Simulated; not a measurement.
Density of states of BaCd (Pm-3m, a = 4.241 Å, b = 4.241 Å, c = 4.241 Å, α = 90.00°, β = 90.00°, γ = 90.00°), in states per eV and primitive cell, averaged over bins of 0.3 eV. The calculation used DFT r2SCAN, scalar-relativistic, plane waves, PAW.

Cutoff 500 eV; k points 10×10×10 on the computed 2-atom cell (Γ-centred); Gaussian smearing, width 0.10 eV; no spin polarisation.

The cell is relaxed at this level. The states (both spins) are summed by tetrahedra on a 15×15×15 mesh at the self-consistent density. Energies are bin centres; the table starts no lower than −8 eV and ends at 6 eV, or lower where the solved bands end.

It is a metal at this level.

```csv
E − E_F (eV),total,Ba 6s,Cd 5s,Ba 5p,Cd 4d
-5.20,0.10,0.05,0.04,0.00,0.00
-4.90,0.22,0.11,0.10,0.00,0.00
-4.60,0.33,0.15,0.16,0.01,0.00
-4.30,0.46,0.18,0.25,0.02,0.00
-4.00,0.67,0.21,0.42,0.03,0.00
-3.70,1.17,0.22,0.87,0.04,0.00
-3.40,2.63,0.13,2.30,0.06,0.01
-3.10,0.66,0.02,0.57,0.01,0.00
-2.80,0.26,0.00,0.22,0.00,0.00
-2.50,0.11,0.00,0.09,0.00,0.00
-2.20,0.05,0.00,0.04,0.00,0.00
-1.90,0.02,0.01,0.01,0.00,0.00
-1.60,0.17,0.14,0.01,0.00,0.00
-1.30,0.34,0.26,0.03,0.00,0.00
-1.00,0.79,0.38,0.05,0.01,0.00
-0.70,1.58,0.63,0.08,0.01,0.00
-0.40,2.42,0.92,0.12,0.01,0.00
-0.10,1.61,0.39,0.10,0.01,0.00
0.20,1.33,0.13,0.08,0.00,0.00
0.50,1.66,0.05,0.05,0.00,0.00
0.80,2.15,0.02,0.03,0.00,0.00
1.10,1.29,0.01,0.02,0.00,0.00
1.40,0.59,0.06,0.03,0.00,0.00
1.70,1.82,0.21,0.06,0.00,0.00
2.00,4.17,0.27,0.08,0.00,0.00
```

The columns after the total are the Löwdin projections on the occupied valence shells of the potentials. The rest of the total lies in shells that are empty in the free atom, which aren't projected, and between the atoms.

Spin-orbit coupling is left out, which matters for the bands of heavy elements.

Whether BaCd exists in this form wasn't checked.

Run times: 3 timed runs behind this took 8.2 to 28 s of wall time each, on one thread (processor not recorded). Of these: r2SCAN single point, 28 s. The program was a development build.
